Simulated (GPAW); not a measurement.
Crystal: CsH.

```
CELL_PARAMETERS angstrom
0.00000 3.18800 3.18800
3.18800 0.00000 3.18800
3.18800 3.18800 0.00000
ATOMIC_POSITIONS crystal
Cs 0.00000 0.00000 0.00000
H 0.50000 0.50000 0.50000
```

```yaml
Program: GPAW 26.7.0
Task: relaxation of cell and atoms
Functional: PBEsol
Dispersion: D3
Potentials_or_basis: PAW data sets generated in the run's folder for this functional
Cutoff: 600 eV
Basis: pw
k_mesh: 7 × 7 × 7
Occupations: fermi-dirac, width 0.05 eV
Spin: no spin polarisation
```

At the start: pressure -0.8 GPa; volume 32.40 Å³/atom.

Question: How do energy, volume and symmetry change on relaxing?

Answer: Over 3 steps the energy falls by 6.7 meV/atom and the volume is 29.32 Å³/atom (-9.5 %); space group Fm-3m (No. 225, to 0.05 Å).

Step by step:
| step | energy change (eV) | largest force (eV/Å) | pressure (GPa) | volume (Å³) |
| --- | --- | --- | --- | --- |
| 1 | 0.0000 | 0.0000 | -0.77 | 64.80 |
| 2 | -0.0010 | 0.0000 | -0.75 | 64.59 |
| 3 | -0.0134 | 0.0000 | 0.09 | 58.64 |

Final structure:
```xyz
2
Lattice="0.0000 3.0835 3.0835 3.0835 0.0000 3.0835 3.0835 3.0835 0.0000" Properties=species:S:1:pos:R:3 pbc="T T T"
Cs    0.0000    0.0000    0.0000
H     3.0835    3.0835    3.0835
```

Caveat: the real-space grid changes only in steps as the cell moves.

Time and hardware: the PBEsol+D3 cell relaxation behind this (2 atoms in its input) needed 35 s (wall time) on one thread of Arm Neoverse V1. The host was shared with other jobs.
